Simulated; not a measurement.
BaBrF: pressure against volume

BaBrF, P4/nmm, a = 4.542 Å, c = 7.596 Å. The structure is a COD entry; whether it is the stable form wasn't checked. The program: PBE, PAW, 420 eV, Γ-centred 6×6×4 mesh on 6 atoms, Gaussian smearing 0.02 eV; no spin polarisation. Shape and atoms are relaxed at each volume; pressure is positive in compression.

```tsv
V (Å³/atom)	P (GPa)
22.981	6.39
23.765	?
24.548	2.62
25.331	1.20
26.115	0.01
26.898	-0.95
27.682	-1.66
28.726	-1.88
```

**Question.** Take V0 = 26.115 Å³/atom, count pressures from its P0 = 0.01 GPa, fit the third-order Birch–Murnaghan form to the other rows, and predict the missing pressure.

**Answer.** With the Eulerian strain f = ½[(V0/V)^(2/3) − 1] and y = (P − P0)/[3f(1 + 2f)^(5/2)], the form is the line y = B0 + 1.5 B0 (B0′ − 4) f. Rows (f, y): 0.04448, 38.6; 0.02106, 37.3; 0.01026, 36.7; -0.00975, 34.5; -0.01905, 32.2; -0.03078, 24.0. Means f = 0.002703, y = 33.883; Σ(Δf)² = 0.003889, ΣΔfΔy = 0.6409; the slope is their ratio. y = 33.44 + 164.8 f GPa, so B0 = 33.4 GPa and B0′ = 4 + 2 × (164.8)/(3 × 33.44) = 7.29. At V = 23.765, f = 0.03244, y = 38.79 and P = 4.43 GPa. The run gave 4.34 GPa, so the fit is 0.09 GPa too high, within the rms miss on the fitted rows (0.21 GPa). With a term in f² added B0′ becomes 7.98, so this figure hangs on the form.

Wall times with 6 atoms in the input, where recorded: PBE fixed-volume relaxation (7 runs), 36 to 78 s each; PBE cell relaxation, 79 s. They ran on one thread (processor not recorded). This isn't a like-for-like benchmark. The program was a development build.
